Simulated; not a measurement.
# CrB2 (P6/mmm): reference runs

Aim: a first look at CrB2 with PBE, on the cell as given and on a disturbed one.

Program: an electronic-structure code. These are calculated values, not measurements. Logs are shortened: lines on timing, memory, paths and dates and some standing lists are left out, and cuts for length are marked.

### Step 1. The crystal as given

Symmetry: P6/mmm, No. 191, hexagonal system. The conventional cell has a = 2.970 Å, b = 2.970 Å, c = 3.070 Å, α = 90.00°, β = 90.00°, γ = 120.00°. Cr (site symmetry 6/mmm) has 12 B at 2.30 Å as nearest neighbours. B (site symmetry -6m2) has 3 B at 1.71 Å as nearest neighbours.

### Step 2. Single point, PBE, collinear spin, ferromagnetic start

Contents of input.yaml:

```yaml
crystal:
  lattice:
    - [2.97, 0.0, 0.0]
    - [-1.485, 2.5720954492, 0.0]
    - [0.0, 0.0, 3.07]
  atoms:
    - { symbol: Cr, position: [0.0, 0.0, 0.0], spin: 3.0 }
    - { symbol: B, position: [0.6666666667, 0.3333333333, 0.5] }
    - { symbol: B, position: [0.3333333333, 0.6666666667, 0.5] }
kpoints:
  mp_grid: { grid: [10, 10, 9] }
scf:
  occupations: { method: fermi_dirac, width: 0.05 }
hamiltonian:
  xc: pbe
  pseudopotentials: { kind: all_electron, lapw: { basis_error: 0.001 } }
magnetization:
  spin_polarized: true
output:
  forces: true
  stress: true
  eigenvalues: true
  populations: true
```

Potentials or basis: all-electron LAPW, scalar-relativistic.

Run with:

```sh
dft run input.yaml --threads 4 --pin off --max-ram 12288MiB --backend cpu --events-out ev --progress --plain --runs-dir out
```

Standard output:

```text
Warning: RAYON_NUM_THREADS=4 ignored (pool sized by the plan → 4); use --threads N
Cr: projections on atomic orbitals take those of the free atom 1s2 2s2 2p6 3s2 3p6 3d5 4s1, of charge +0.00 (hamiltonian.pseudopotentials.projection_atoms)
B: projections on atomic orbitals take those of the free atom 1s2 2s2 2p1, of charge +0.00 (hamiltonian.pseudopotentials.projection_atoms)
LAPW: plane waves up to 9.227 Å⁻¹, error target 1.0e-3 eV per atom; small_component_spin mean_spin; B in spheres of 0.857 Å, 5 of its electrons in bands, Dirac shells []; Cr in spheres of 1.221 Å, 14 of its electrons in bands, Dirac shells [] (how accurate: hamiltonian.pseudopotentials.lapw.basis_error, Limitations)
Engine: dft, x86_64-unknown-linux-gnu
Pseudopotentials: kind: all_electron
Pseudopotential: Cr, LAPW, valence charge 14, lapw/all_electron/scalar/gaussian/Cr, Koelling and Harmon's equation, gaussian nucleus
Pseudopotential: B, LAPW, valence charge 5, lapw/all_electron/scalar/gaussian/B, Koelling and Harmon's equation, gaussian nucleus
Functional definition: PBE
  parameter kappa = 0.804
  parameter beta = 0.06672455060314922
  exchange = pbe_x(kappa = kappa, mu = beta*pi^2/3)
  correlation = pbe_c(beta = beta)
Crystal: 3 atoms, lattice volume = 23.452 Å³
Basis set: ecut = 324.36490608971746 eV, 327 PW (Γ), exchange–correlation at level 2
Bands: 18, of which v1, the nominal top of the filled ones, is band 12 counted from 1 (11 counted from 0)
Symmetry: 24 space group operations
Space group: P6/mmm (ITA 191), of the structure as read, at distance tolerance 2.9e-5 Å
Magnetic group: BNS 191.233 (UNI 1463), of the structure as read, at distance tolerance 2.9e-5 Å
k-points: 70 of 900
Non-local potential: Cr, projectors of the file, none
Non-local potential: B, projectors of the file, none
Initial density: superposition of atomic densities (chi_scale 0.1, normalization cell)
Starting moments: Σ|m| = 3 μB on 1 of 3 sites
Initial wavefunctions: plane waves of lowest kinetic energy (no species holds an atomic orbital)
Functional: x = pbe(κ = 0.804, μ = 0.2195149727645171), c = pbe(β = 0.06672455060314922)
iter 1 solved again at ethr=2.48e-2 eV; its pass at ethr=1.00e-1 eV (dr2=5.95e0 eV) is discarded
SCF iter   1: F=—  HF=-29949.226551 eV  |F-HF|=—  |Δ(HF+E_count)|=         —  Δρ=1.06e-1 (↑1.06e-1 ↓5.10e-2)  dr2=5.95e0  dr2_m=6.32e-1  M=1.179 μB ∫|m|=1.211 μB  β_m=0.30  ethr=2.48e-2  ⟨swp⟩=2.0  Hψ=18278  notcnv=0
Mixer restart at iter 1: flushing history
preconditioner: auto → none  [metal: Δε(μ)=0.011 eV  Ē_g=10.487 eV  σ=0.050 eV  W_gap=0.05  n_scr=8 (ndim 8)  ℏωp=26.6 eV  f_vac=0.000  D(μ)=2.59/eV (n_scr^D=28)  sad-step TF]
SCF iter   2: F=—  HF=-29949.240864 eV  |F-HF|=—  |Δ(HF+E_count)|=   1.43e-2  Δρ=4.80e-2 (↑4.80e-2 ↓2.87e-2)  dr2=1.33e0  dr2_m=1.53e-1  M=1.455 μB ∫|m|=1.537 μB  β_m=0.36  ethr=2.48e-2  ⟨swp⟩=2.1  Hψ=7034  notcnv=0
SCF iter   3: F=—  HF=-29949.205404 eV  |F-HF|=—  |Δ(HF+E_count)|=   3.55e-2  Δρ=2.39e-2 (↑2.39e-2 ↓1.45e-2)  dr2=2.10e-1  dr2_m=5.39e-2  M=1.399 μB ∫|m|=1.501 μB  β_m=0.57  ethr=5.55e-3  ⟨swp⟩=2.6  Hψ=7245  notcnv=0  defer=1
iter 4 solved again at ethr=4.66e-5 eV; its pass at ethr=8.76e-4 eV (dr2=1.12e-2 eV) is discarded
SCF iter   4: F=—  HF=-29949.213769 eV  |F-HF|=—  |Δ(HF+E_count)|=         —  Δρ=6.11e-3 (↑6.11e-3 ↓2.45e-3)  dr2=1.12e-2  dr2_m=2.99e-3  M=1.285 μB ∫|m|=1.384 μB  β_m=0.64  ethr=4.66e-5  ⟨swp⟩=2.0  Hψ=12361  notcnv=0
the basis was enlarged: its passes take 774.0 KiB over the memory plan, 4 of 4 planned eigensolver slots
SCF iter   5: F=—  HF=-29949.210088 eV  |F-HF|=—  |Δ(HF+E_count)|=   3.68e-3  Δρ=1.23e-3 (↑7.92e-4 ↓1.23e-3)  dr2=1.23e-3  dr2_m=2.35e-5  M=1.276 μB ∫|m|=1.375 μB  β_m=0.68  ethr=4.65e-5  ⟨swp⟩=2.6  Hψ=7264  notcnv=0  defer=1
SCF iter   6: F=—  HF=-29949.210876 eV  |F-HF|=—  |Δ(HF+E_count)|=   7.87e-4  Δρ=5.45e-4 (↑5.38e-4 ↓5.45e-4)  dr2=5.95e-6  dr2_m=6.10e-5  M=1.255 μB ∫|m|=1.346 μB  β_m=0.84  ethr=5.13e-6  ⟨swp⟩=2.8  Hψ=6641  notcnv=0
SCF iter   7: F=—  HF=-29949.210967 eV  |F-HF|=—  |Δ(HF+E_count)|=   9.08e-5  Δρ=3.16e-4 (↑3.16e-4 ↓2.74e-4)  dr2=9.90e-5  dr2_m=1.16e-6  M=1.236 μB ∫|m|=1.318 μB  β_m=0.72  ethr=2.48e-8  ⟨swp⟩=3.3  Hψ=7615  notcnv=0
SCF iter   8: F=—  HF=-29949.210938 eV  |F-HF|=—  |Δ(HF+E_count)|=   2.83e-5  Δρ=7.80e-5 (↑7.80e-5 ↓3.26e-5)  dr2=1.50e-6  dr2_m=4.96e-7  M=1.239 μB ∫|m|=1.323 μB  β_m=0.86  ethr=2.48e-8  ⟨swp⟩=3.0  Hψ=7375  notcnv=0
SCF iter   9: F=—  HF=-29949.210941 eV  |F-HF|=—  |Δ(HF+E_count)|=   2.86e-6  Δρ=3.75e-5 (↑3.75e-5 ↓3.06e-5)  dr2=9.56e-8  dr2_m=2.36e-7  M=1.240 μB ∫|m|=1.324 μB  β_m=0.93  ethr=6.24e-9  ⟨swp⟩=2.6  Hψ=6686  notcnv=0
SCF iter  10: F=—  HF=-29949.210941 eV  |F-HF|=—  |Δ(HF+E_count)|=   3.35e-7  Δρ=6.35e-6 (↑6.35e-6 ↓2.37e-6)  dr2=1.22e-8  dr2_m=3.17e-9  M=1.241 μB ∫|m|=1.325 μB  β_m=0.96  ethr=3.98e-10  ⟨swp⟩=3.0  Hψ=7301  notcnv=0
SCF iter  11: F=-29949.210941 eV  HF=-29949.210941 eV  |F-HF|=1.46e-11  |Δ(HF+E_count)|=   1.94e-9  Δρ=6.23e-7 (↑4.05e-7 ↓6.23e-7)  dr2=4.30e-11  dr2_m=5.07e-11  M=1.241 μB ∫|m|=1.325 μB  ethr=5.09e-11  ⟨swp⟩=2.5  Hψ=6584  notcnv=0
SCF 1 converged in 11 iterations: F = -29949.210941 eV  dr2 = 4.30e-11
SCF converged after 11 iterations
Magnetization: 1.2406 μB (12.6203 up, 11.3797 down)
Absolute magnetization: 1.3252 μB (∫|ρ↑−ρ↓|)
Spin contamination: 0.0173 ħ² per cell (⟨S²⟩ above its minimum at these occupations)
Per-site moments (μB) at R_I (Å): [(1.2463426286593684, 1.2206816981258903), (-0.0143567276139831, 0.8573651369642274), (-0.0143567276139831, 0.8573651369642274)]
Free energy (F): -29949.210941 eV
Harris-Foulkes:  -29949.210941 eV  (|F-HF|=1.46e-11)
Internal energy: -29949.194547 eV  (E = F + TS)
E sigma→0 (E₀):  -29949.202744 eV
Entropy (-TS):   -0.016394 eV (-5.465 meV/atom)
Fermi energy:    16.925689 eV
--- Per-component energies (eV) ---
  E_band       = -756.501831
  E_kinetic    = 30273.557447
  E_xc         = -1552.433735
  E_electrostatic = -58670.318260  (all electrons and nuclei)
  E_smearing   = -0.016394  (= −TS)
  E_closure    = 0.000000  (closes the sum)
  E_atoms      = -29925.217353  (free atoms, spherical and without spin; not in F)
  Σ components = -29949.210941   (vs F -29949.210941, Δ=0.00e0)
  Basis errors (estimates in eV, not in F): energy 3.9e-4 per atom: plane waves 3.5e-4 (1.9e-4 summed), levels above the bands 2.2e-71, relativity 7.6e-9, radial functions 4.1e-5, core shells 1.4e-7; eigenvalues (radial functions only) 3.4e-6; not estimated: angular momenta, meshes, grids; target (lapw.basis_error) 1.0e-3; muffin-tin radii B 0.857 Å, Cr 1.221 Å
--- Forces (eV/Å), atoms counted from 1 ---
  atom   1  Cr    -0.00000000     0.00000000     0.00000000
  atom   2  B      0.00000000    -0.00000000     0.00000000
  atom   3  B      0.00000000     0.00000000    -0.00000000
  max |Σ_I F_I| component: 2.78e-17 eV/Å
--- Stress (GPa, compression-positive) ---
       -3.461197       0.000000      -0.000000
        0.000000      -3.461197      -0.000000
       -0.000000      -0.000000      -6.213168
  P = ⅓ Tr σ = -4.3785 GPa (-43.785 kbar)
--- Band table (eV; the first three rows and the last of 140) ---
  k-point 0 ↑: bands = ["-156.6728", "-156.6513", "-55.7075", "-27.1096", "-26.9605", "-26.9605", "2.1903", "13.0864", "13.0864", "13.1980", "14.1421", "16.5153", "16.5153", "18.9986", "18.9986", "22.1724", "22.1724", "24.1747"]
  k-point 1 ↑: bands = ["-156.6728", "-156.6513", "-55.7067", "-27.1209", "-26.9596", "-26.9596", "2.3599", "12.2487", "13.2203", "13.2203", "14.7191", "16.2617", "16.2617", "18.7610", "18.7610", "22.6449", "22.6449", "24.0854"]
  k-point 2 ↑: bands = ["-156.6728", "-156.6513", "-55.7046", "-27.1495", "-26.9571", "-26.9571", "2.8451", "10.7198", "13.6144", "13.6144", "15.3695", "15.7310", "15.7310", "18.1104", "18.1104", "23.7912", "23.7912", "23.8785"]
  k-point 69 ↓: bands = ["-156.6742", "-156.6715", "-54.3475", "-25.8542", "-25.8210", "-25.7228", "7.2844", "8.3115", "10.2659", "12.5469", "13.0025", "18.5628", "19.1358", "19.4855", "19.9353", "20.5286", "23.0031", "27.7731"]
--- Löwdin populations: 3 sites ---
  site symbol       q [e]    m [muB]
     0     Cr     23.3106     1.2936
     1      B      5.3292    -0.0260
     2      B      5.3292    -0.0260
  spilling = 0.000912 (of n_electrons = 34.000000)
```

Wall time 9.9 s (4 threads of AMD EPYC 7R43 (Zen 3), shared host); peak memory 0.5 GiB.

What came out:

```yaml
Free_energy: -29949.2109 eV
Pressure: -4.4 GPa
Band_gap_on_the_k_mesh: none (metal or under the smearing width)
Net_moment: 1.24 μB per cell
Absolute_moment: 1.33 μB per cell
Site_moments: Cr +1.25; B -0.01 μB
Loewdin_charges: Cr +0.69; B -0.33 e
```

Caveat: a cell with one magnetic atom can't hold antiferromagnetic order, which such compounds often take.

### Step 3. Single point, PBE, collinear spin, ferromagnetic start (atoms moved at random, drawn with an rms of 0.05 Å)

input.yaml: that of step 2 with these lines changed.

```diff
@@ -6,5 +6,5 @@
   atoms:
-    - { symbol: Cr, position: [0.0, 0.0, 0.0], spin: 3.0 }
-    - { symbol: B, position: [0.6666666667, 0.3333333333, 0.5] }
-    - { symbol: B, position: [0.3333333333, 0.6666666667, 0.5] }
+    - { symbol: Cr, position: [0.009856, 0.0203, 0.002822], spin: 3.0 }
+    - { symbol: B, position: [0.667414, 0.341165, 0.484862] }
+    - { symbol: B, position: [0.333107, 0.65366, 0.513822] }
 kpoints:
```

Potentials or basis: all-electron LAPW, scalar-relativistic.

Run with:

```sh
dft run input.yaml --threads 4 --pin off --max-ram 12288MiB --backend cpu --events-out ev --progress --plain --runs-dir out
```

Run time: 87 s. Hardware: 4 threads of AMD EPYC 7R43 (Zen 3), shared host; peak memory 1.2 GiB.

Results (log left out):

* Free energy: -29949.1442 eV
* Pressure: -3.7 GPa
* Largest force: 1.310 eV/Å
* Band gap on the k mesh: none (metal or under the smearing width)
* Net moment: 1.20 μB per cell
* Absolute moment: 1.28 μB per cell
* Site moments: Cr +1.19; B -0.01 μB
* Loewdin charges: Cr +0.69; B -0.33 e

Forces in eV/Å, atoms in the order of the input:
```
Cr   0.039 -0.544 -0.091
B    0.522 -0.567  0.500
B   -0.561  1.111 -0.409
```

Stress tensor (GPa, compression positive):
```
-0.86 -1.52  0.03
-1.52 -4.75 -0.07
 0.03 -0.07 -5.58
```

Levels at points of the mesh, in eV from the Fermi level:
Spin up:
| k point | band 11 | band 12 | band 13 | band 14 | band 15 | band 16 |
| --- | --- | --- | --- | --- | --- | --- |
| (0.00, 0.00, 0.00) | -2.76 | -0.40 | -0.37 | 1.83 | 2.35 | 4.75 |
| (0.00, -0.50, 0.00) | -3.75 | -0.76 | -0.02 | 0.43 | 3.67 | 5.66 |
| (-0.50, 0.00, 0.00) | -3.53 | -0.79 | -0.02 | 0.44 | 3.34 | 5.71 |
| (-0.50, -0.50, 0.00) | -3.51 | -0.80 | -0.02 | 0.44 | 3.00 | 5.81 |
Spin down:
```tsv
k point	band 8	band 9	band 10	band 11	band 12	band 13	band 14	band 15
(0.00, 0.00, 0.00)	-3.62	-3.16	-2.75	-2.46	0.37	0.44	2.54	2.94
(0.00, -0.50, 0.00)	-10.14	-4.17	-3.84	-2.83	0.02	1.16	1.95	3.66
(-0.50, 0.00, 0.00)	-10.29	-4.06	-3.70	-2.71	-0.04	1.14	1.94	3.34
(-0.50, -0.50, 0.00)	-10.22	-3.95	-3.57	-2.67	-0.07	1.13	1.92	3.00
```

Caveat: a cell with one magnetic atom can't hold antiferromagnetic order, which such compounds often take.
